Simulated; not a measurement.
Start of a relaxation of Ta2Si:

```cif
data_structure
_symmetry_space_group_name_H-M 'P 1'
_symmetry_Int_Tables_number 1
_cell_length_a 4.1737
_cell_length_b 3.7622
_cell_length_c 3.7622
_cell_angle_alpha 79.462
_cell_angle_beta 90.000
_cell_angle_gamma 90.000
_cell_volume 58.08
loop_
_atom_site_label
_atom_site_type_symbol
_atom_site_fract_x
_atom_site_fract_y
_atom_site_fract_z
_atom_site_occupancy
Ta1 Ta 0.50000 0.51829 0.51829 1
Ta2 Ta 0.00000 0.59667 0.59667 1
Si1 Si 0.50000 0.84180 0.84180 1
```

Computed with an electronic-structure code, DFT PBE, scalar-relativistic, plane waves, PAW. Cutoff 420 eV, Gaussian smearing, Γ-centred meshes. Cell and atoms relax first on a coarse mesh and then on a finer one. In between, the cell is made exact in the group found at 0.06 Å. In metals the finer mesh still leaves noise of several meV/atom or more. The steps can't lower the symmetry of their start. No spin polarisation.

A guess keeps its type if space group and coordination stay and the shape of the cell changes little (axis ratios within about 15 %, angles within 6°); the volume may change.

Question: Does this structure survive the relaxation?

Answer: It doesn't keep its type. The symmetry stays Amm2 (No. 38). The volume per atom stays near 19.5 Å³. The shortest distance goes from 1.87 Å (Ta–Si) to 2.46 Å (Ta–Si). Counting neighbours within 15 % of an atom's shortest distance, the start has Si 1, Ta 2/3 and the end Si 6, Ta 4. In detail, at the end Ta on its first site is surrounded by 4 Si at 2.46–2.51 Å, 2 Ta at 2.84 Å and 8 Ta at 3.50–3.55 Å; Ta on its second site has 2 Si at 2.55 Å, 2 Ta at 2.84 Å and 8 Ta at 3.50–3.55 Å; Si has 6 Ta at 2.46–2.55 Å.

```cif
data_structure
_symmetry_space_group_name_H-M 'P 1'
_symmetry_Int_Tables_number 1
_cell_length_a 4.7650
_cell_length_b 3.4998
_cell_length_c 3.4998
_cell_angle_alpha 89.472
_cell_angle_beta 90.000
_cell_angle_gamma 90.000
_cell_volume 58.36
loop_
_atom_site_label
_atom_site_type_symbol
_atom_site_fract_x
_atom_site_fract_y
_atom_site_fract_z
_atom_site_occupancy
Ta1 Ta 0.50000 0.38317 0.38317 1
Ta2 Ta 0.00000 0.69426 0.69426 1
Si1 Si 0.50000 0.87934 0.87934 1
```

The zero of energy is the elements' standard structures at the same level; no fitted shifts are applied.

Question: At what energy does it end?

Answer: +0.51 eV/atom. A positive value: parting into the elements would lower its energy.

The last run used a 10×14×14 mesh (in the run's order of axes) for its 3-atom cell and Gaussian smearing of 0.10 eV. These runs have no spin–orbit coupling, which can matter for Ta. Symmetry constrained the relaxation, so the result can be a saddle point. Another cell of Ta2Si relaxed alike, in I4/mcm (a Materials Project cell), lies 1.07 eV/atom lower, so this cell isn't the stable form at this level.

In counts of neighbours, a slash parts the counts of unlike sites.

Wall times, where recorded: PBE single point (3 atoms), 8.6 s; PBE cell relaxation (3 runs, 3 to 6 atoms), 95 s to 6.1 min each. They ran on one thread of Intel Xeon at 2.5 GHz (Skylake/Cascade Lake). Launch command: `dft run input.yaml --threads 1 --pin off --max-ram 2560MiB --backend cpu --events-out ev --progress --plain --runs-dir out`. Each time covers all that its run computed. The hosts were shared, and the program was a development build.
